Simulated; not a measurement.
**NbTe2 under changes of volume**

One of the cells (28.563 Å³/atom); the others are scaled copies at fixed shape and fractional positions:

```
Te Nb
1.0
     3.72046    0.00000    0.00000
    -1.86023    3.22202    0.00000
     0.00000    0.00000    7.14827
Te Nb
2 1
Direct
  0.33333 0.66667 0.25437
  0.66667 0.33333 0.74563
  0.00000 0.00000 0.00000
```

Measurements of this composition are mostly on another form, of space group No. 12.

* Program: an electronic-structure code
* Functional: PBEsol
* Potentials or basis: all-electron LAPW, scalar-relativistic
* Cutoff: 236 eV (chosen from the basis error)
* Basis error allowed: 0.001 eV/atom
* k mesh: 8 × 8 × 4
* Occupations: fermi-dirac, width 0.05 eV
* Spin: no spin polarisation

```tsv
volume (Å³/atom)	energy over the lowest point (meV/atom)	pressure (GPa)	largest force (eV/Å)
26.849	1.39	1.4	0.628
27.421	0.00	-0.4	0.355
27.992	?	?	?
28.563	14.86	-3.5	0.131
29.134	29.84	-4.8	0.349
29.706	49.19	-5.9	0.551
30.277	72.40	-7.0	0.739
```

Question: What does the run at 27.992 Å³/atom give?

Answer: Energy over the lowest point 4.71 meV/atom; pressure -2.1 GPa; largest force 0.103 eV/Å.

Worked out: A Birch-Murnaghan fit of order 3 (a polynomial in V^(-2/3)) to the other rows has its minimum at 27.26 Å³/atom with B0 = V·E''(V) = 84 GPa and B' = 4.4 at fixed shape and positions, which overstates the stiffness. It gives 4.71 meV/atom at 27.992 Å³/atom, against the run's 4.71, and -dE/dV = -2.1 GPa, against -2.1.

Energies are extrapolated to zero smearing.

Caveats: this functional lacks dispersion, which binds the layers, so the pressure and a relaxed spacing across them are unreliable.

Timing: 7 timed runs behind this (PBEsol single point; inputs of 3 atoms) took 11 to 12 s of wall time each (median 12 s), on 2 threads of Arm Neoverse V2. Launch command: `dft run input.yaml --threads 2 --pin off --max-ram 8192MiB --backend cpu --events-out ev --progress --plain --runs-dir out`. The hosts were shared, so the times are rough. The program was a development build.
